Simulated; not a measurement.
Working through a reaction energy of SrIrO3 from SrO and IrO2

Computed with the program's Python interface.

The script reads `sriro3_sriro3_pm_3m.vasp`:
```text
SrIrO3
1.0
   3.99804800    0.00000000    0.00000000
   0.00000000    3.99804800    0.00000000
   0.00000000    0.00000000    3.99804800
Sr Ir O
1 1 3
Direct
   0.00000000    0.00000000    0.00000000
   0.50000000    0.50000000    0.50000000
   0.50000000    0.50000000    0.00000000
   0.50000000    0.00000000    0.50000000
   0.00000000    0.50000000    0.50000000
```

Input file `sriro3_sro_fm_3m.cif`:
```cif
data_SrO
_cell_length_a 3.629296
_cell_length_b 3.629296
_cell_length_c 3.629296
_cell_angle_alpha 60.00000
_cell_angle_beta 60.00000
_cell_angle_gamma 60.00000
_symmetry_space_group_name_H-M 'P 1'
_symmetry_Int_Tables_number 1
loop_
_symmetry_equiv_pos_as_xyz
'x, y, z'
loop_
_atom_site_label
_atom_site_type_symbol
_atom_site_fract_x
_atom_site_fract_y
_atom_site_fract_z
Sr1 Sr    0.500000    0.500000    0.500000
O2 O    0.000000    0.000000    0.000000
```

Contents of `sriro3_iro2_p4_2_mnm.cif`:
```cif
data_IrO2
_cell_length_a 4.505100
_cell_length_b 4.505100
_cell_length_c 3.158600
_cell_angle_alpha 90.00000
_cell_angle_beta 90.00000
_cell_angle_gamma 90.00000
_symmetry_space_group_name_H-M 'P 1'
_symmetry_Int_Tables_number 1
loop_
_symmetry_equiv_pos_as_xyz
'x, y, z'
loop_
_atom_site_label
_atom_site_type_symbol
_atom_site_fract_x
_atom_site_fract_y
_atom_site_fract_z
Ir1 Ir    0.000000    0.000000    0.000000
Ir2 Ir    0.500000    0.500000    0.500000
O3 O    0.307700    0.307700    0.000000
O4 O    0.192300    0.807700    0.500000
O5 O    0.692300    0.692300    0.000000
O6 O    0.807700    0.192300    0.500000
```

The cells in order, each with its output:

In [1]:
```python
from collections import Counter
import warnings

import dft as az
from ase.io import read
import numpy as np
```

In [2]:
```python
FUNCTIONAL = "LDA"
SCF_TOL = 1e-10
CUTOFF = 460
K_SPACING = 0.15
SMEARING = "fermi_dirac"
SIGMA = 0.05
```

In [3]:
```python
POLARISED = {"SrIrO3 Pm-3m", "IrO2 P4_2/mnm"}
```

In [4]:
```python
def ground_state(name, crystal):
    calc = (
        crystal.calculation()
        .functional(FUNCTIONAL)
        .scf(tolerance=SCF_TOL)
        .basis(CUTOFF)  # a bare number is in eV
        .kpoints(spacing=K_SPACING)  # the mesh must be finer for metals
        .occupations(SMEARING, width=SIGMA)
        .stress()  # GPa
    )
    if name in POLARISED:
        calc = calc.spin("collinear")
    calc = calc.relax(force_tolerance=0.03, cell=True)
    return calc.run(threads=1)


def counts(outcome):
    return Counter(site.symbol for site in outcome.lattice.sites)
```

In [5]:
```python
def volume_per_atom(outcome):
    return abs(np.linalg.det(outcome.lattice.cell_ang)) / len(outcome.lattice.sites)
```

In [6]:
```python
warnings.simplefilter("ignore", az.DeckWarning)

phases = {}
atoms = read("sriro3_sriro3_pm_3m.vasp", format="vasp")
sriro3_pm_3m = az.Crystal.from_ase(atoms).moments(Ir=0.5)
phases["SrIrO3 Pm-3m"] = sriro3_pm_3m
atoms = read("sriro3_sro_fm_3m.cif")
sro_fm_3m = az.Crystal.from_ase(atoms)
phases["SrO Fm-3m"] = sro_fm_3m
atoms = read("sriro3_iro2_p4_2_mnm.cif")
iro2_p4_2_mnm = az.Crystal.from_ase(atoms).moments(Ir=0.5)
phases["IrO2 P4_2/mnm"] = iro2_p4_2_mnm

done = {name: ground_state(name, crystal) for name, crystal in phases.items()}

# cells of each reactant that make one cell of the product
elements = sorted(counts(done["SrIrO3 Pm-3m"]))
matrix = np.array([[counts(done[name])[e] for name in ("SrO Fm-3m", "IrO2 P4_2/mnm")] for e in elements], float)
x = np.linalg.lstsq(matrix, [counts(done["SrIrO3 Pm-3m"])[e] for e in elements], rcond=None)[0]
energy = done["SrIrO3 Pm-3m"].report["energy_sigma0_ev"] - sum(k * done[name].report["energy_sigma0_ev"] for k, name in zip(x, ("SrO Fm-3m", "IrO2 P4_2/mnm")))
n = len(done["SrIrO3 Pm-3m"].lattice.sites)
before = sum(k * len(done[name].lattice.sites) * volume_per_atom(done[name]) for k, name in zip(x, ("SrO Fm-3m", "IrO2 P4_2/mnm"))) / n
print(f"{x[0]:.3f} cells of SrO Fm-3m + {x[1]:.3f} cells of IrO2 P4_2/mnm -> 1 cell of SrIrO3 Pm-3m")
print(f"reaction energy {1000 * energy / n:+.1f} meV/atom ({96.4853 * energy / n:+.2f} kJ per mole of atoms)")
print(f"volume per atom {before:.3f} -> {volume_per_atom(done['SrIrO3 Pm-3m']):.3f} A^3")
```
```text
RunWarning: the starting moments were not kept: the SCF closed with an absolute magnetisation of 6.0e-7 μB, where they sum to 0.5 μB in size (1 site). That is at most 0.1 of that sum. Measured as dr2_m measures the in/out step, that magnetisation stands 9.4e-14 eV from none, at or under the dr2_threshold of 1.0e-10 [...]
1.000 cells of SrO Fm-3m + 0.500 cells of IrO2 P4_2/mnm -> 1 cell of SrIrO3 Pm-3m
reaction energy +81.5 meV/atom (+7.87 kJ per mole of atoms)
volume per atom 12.661 -> 11.871 A^3
```

The reaction energy is +81.5 meV an atom, so the product lies above the reactants. The volume per atom goes from 12.661 to 11.871 Å³ (-6.2 %).

Reading the output:
- The SCF didn't keep the moments it started from (some shrank, vanished or turned); what is printed is the state reached.
- Spin-orbit coupling, which matters for elements this heavy, is left out.
- The cells come from databases of deposited and of computed structures, and not all need be stable phases.
- Warnings are shown shortened and without file and line.
- The reactants and the product are the structures named, not necessarily the lowest of each compound, so sign and change of volume hang on that choice. Magnetic phases start from parallel moments and may not end in their lowest magnetic state. A semilocal functional's error on such energies is often 0.05 to 0.1 eV an atom, and 0.1 to 0.3 eV against gases such as O2 or F2.
- The script silences the warnings on its input, which a real study should read.
- Hardware and time: 5.2 min on 1 thread of Arm Neoverse V2, on a shared host, peak memory 0.94 GiB.
